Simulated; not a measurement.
**RbBePO4 — quadrupolar parameters**

The cell is a Materials Project structure (computed, not necessarily an observed phase).

```
Rb Be P O
1.0
     8.64997    0.00000    0.00000
     0.00000    8.73907    0.00000
     0.00000    0.00000    5.06247
Rb Be P O
4 4 4 16
Direct
  0.99950 0.29213 0.50524
  0.00050 0.70787 0.00524
  0.49950 0.20787 0.50524
  0.50050 0.79213 0.00524
  0.32232 0.40711 0.00083
  0.67768 0.59289 0.50083
  0.82232 0.09289 0.00083
  0.17768 0.90711 0.50083
  0.18632 0.08025 0.99985
  0.81368 0.91975 0.49985
  0.68632 0.41975 0.99985
  0.31368 0.58025 0.49985
  0.26092 0.45884 0.29390
  0.73908 0.54116 0.79390
  0.76092 0.04116 0.29390
  0.23908 0.95884 0.79390
  0.01011 0.09773 0.99608
  0.98989 0.90227 0.49608
  0.51011 0.40227 0.99608
  0.48989 0.59773 0.49608
  0.24293 0.02825 0.27686
  0.75708 0.97175 0.77686
  0.74292 0.47175 0.27686
  0.25707 0.52825 0.77686
  0.23909 0.73528 0.42874
  0.76091 0.26472 0.92874
  0.73909 0.76472 0.42874
  0.26091 0.23528 0.92874
```

Atom numbers follow the list; atoms alike are taken as one site, whose name carries the number of the first.

Computed with an electronic-structure code: DFT, r2SCAN, plane waves and PAW, scalar-relativistic, 500 eV cutoff, Γ-centred 3×3×5 k-points, Fermi–Dirac smearing 0.02 eV.

C_Q = eQV_zz/h, which is 24.18 MHz for Q = 1 b and V_zz = 10²¹ V/m²; η = (V_xx − V_yy)/V_zz.

⁸⁷Rb: I = 3/2, Q = 133.5 mb; Be-9: I = 3/2, Q = 52.88 mb; ¹⁷O: I = 5/2, Q = -25.58 mb. Q values from Pyykkö, Mol. Phys. 116, 1328 (2018).

```json
{"site": "Rb", "atoms (order as listed)": "1, 2, 3, 4", "first shell": "15 O at 2.89–3.86 Å; also 6 Be at 3.42–3.92 Å, 6 P at 3.51–3.89 Å, 1 O at 4.41 Å", "V_zz (10²¹ V/m²)": "3.39", "η": "0.66", "C_Q (MHz)": "10.9"}
{"site": "Be", "atoms (order as listed)": "5, 6, 7, 8", "first shell": "4 O at 1.63–1.65 Å", "V_zz (10²¹ V/m²)": "0.097", "η": "0.64", "C_Q (MHz)": "0.124"}
{"site": "P", "atoms (order as listed)": "9, 10, 11, 12", "first shell": "4 O at 1.53–1.56 Å", "V_zz (10²¹ V/m²)": "0.44", "η": "0.30", "C_Q (MHz)": "–"}
{"site": "O13", "atoms (order as listed)": "13, 14, 15, 16", "first shell": "1 P at 1.56 Å, 1 Be at 1.64 Å, angle 134°; also 2 Rb at 2.89–3.20 Å", "V_zz (10²¹ V/m²)": "9.88", "η": "0.13", "C_Q (MHz)": "-6.11"}
{"site": "O17", "atoms (order as listed)": "17, 18, 19, 20", "first shell": "1 P at 1.53 Å, 1 Be at 1.63 Å, angle 173°; also 2 Rb at 3.01–3.09 Å", "V_zz (10²¹ V/m²)": "10.53", "η": "0.02", "C_Q (MHz)": "-6.51"}
{"site": "O21", "atoms (order as listed)": "21, 22, 23, 24", "first shell": "1 P at 1.55 Å, 1 Be at 1.65 Å, angle 134°; also 3 Rb at 2.95–3.33 Å", "V_zz (10²¹ V/m²)": "9.78", "η": "0.15", "C_Q (MHz)": "-6.05"}
{"site": "O25", "atoms (order as listed)": "25, 26, 27, 28", "first shell": "1 P at 1.54 Å, 1 Be at 1.63 Å, angle 153°; also 2 Rb at 2.99–3.16 Å", "V_zz (10²¹ V/m²)": "10.36", "η": "0.10", "C_Q (MHz)": "-6.41"}
```

At O17 V_zz points along the line of its two bonds (within 3°). At O25 V_zz runs parallel to the line that joins its two neighbours (within 10°).

P has no stable isotope with a ground-state quadrupole moment in the table, so no C_Q is given.

The largest force is 0.4 eV/Å, so the atoms aren't at the calculated equilibrium and relaxing them would move these values. Without spin–orbit coupling (the program notes it for Rb) the gradients can shift by some per cent, and by up to a factor of two, as the program warns.

A run of the calculation behind this (28 atoms in its input) took 1.7 min of wall time on one thread of Intel Xeon Platinum 8375C (Ice Lake), with a peak memory of 1.4 GiB. Launch command: `dft run input.yaml --threads 1 --pin off --max-ram 2560MiB --backend cpu --events-out ev --progress --plain --runs-dir out`. The host was shared with other jobs. The program was a development build.
